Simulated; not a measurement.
**SrB6: the cell at several levels of theory**

An exercise on one series of results from a longer session: the logs are not shown, and one member is left open.

The COD entry's cell or inner coordinates are ideal or old and differ from later refinements, so a difference from it is no clean test against experiment.

Code: an electronic-structure code. PAW datasets, plane waves, zero pressure. Spin-unpolarised throughout; all numbers are computed.

## The cell

The symmetry is Pm-3m (No. 221, cubic); a = 4.190 Å in the conventional setting, 10.51 Å³ an atom. Sr has 24 B at 3.09 Å; B has 5 B at 1.73–1.74 Å.

As a file:

```
Sr B
1.0
     4.19000    0.00000    0.00000
     0.00000    4.19000    0.00000
     0.00000    0.00000    4.19000
Sr B
1 6
Direct
  0.00000 0.00000 0.00000
  0.50000 0.50000 0.20700
  0.50000 0.50000 0.79300
  0.20700 0.50000 0.50000
  0.79300 0.50000 0.50000
  0.50000 0.20700 0.50000
  0.50000 0.79300 0.50000
```

The first run:

input.yaml

```yaml
crystal:
  lattice:
    - [4.19, 0.0, 0.0]
    - [0.0, 4.19, 0.0]
    - [0.0, 0.0, 4.19]
  atoms:
    - { symbol: Sr, position: [0.0, 0.0, 0.0] }
    - { symbol: B, position: [0.5, 0.5, 0.207] }
    - { symbol: B, position: [0.5, 0.5, 0.793] }
    - { symbol: B, position: [0.207, 0.5, 0.5] }
    - { symbol: B, position: [0.793, 0.5, 0.5] }
    - { symbol: B, position: [0.5, 0.207, 0.5] }
    - { symbol: B, position: [0.5, 0.793, 0.5] }
kpoints:
  mp_grid: { grid: [6, 6, 6] }
hamiltonian:
  xc: pbe
scf:
  occupations: { method: fermi_dirac, width: 0.02 }
relax:
  f_tol: 0.005
  cell: {}
```

Command:

```
$ dft run input.yaml --threads 4 --pin off --max-ram 9216MiB --backend cpu --events-out ev --progress --plain --runs-dir out
```

Steps of the session up to this table: PBE: cell and atoms; Relaxing with r2SCAN; Relaxation with PBEsol; Relaxing with LDA.

One of the session's tables, all rows but one given; the rest of the session is left out.

It belongs to the step «The cells side by side». 

```
 level  a (Å)  volume (Å³/atom)
   PBE  4.196            10.555
r2SCAN      ?                 ?
PBEsol  4.172            10.375
   LDA  4.135            10.100
```

Q: Estimate the row for r2SCAN from the others.

As computed: a (Å): 4.188; volume (Å³/atom): 10.496. In the column «a (Å)» it lies between PBEsol (4.172) and PBE (4.196).

In words: The first relaxation changed the volume by +0.4 % from the start. The volume runs from LDA (least) to PBE (most), a spread of 4.5 %, or 1.5 % in length if all axes shared it alike.

Wall time of the runs with 7 atoms in the input: PBEsol relaxation, 2.6 s; LDA relaxation, 3.3 s; r2SCAN relaxation, 4.6 s; PBE relaxation, 6.8 s. They ran on 4 threads of Arm Neoverse V2 or Intel Xeon at 2.5 GHz (Skylake/Cascade Lake). The times give a sense of scale, and aren't a controlled comparison. The hosts were shared with other jobs. The program was a development build.
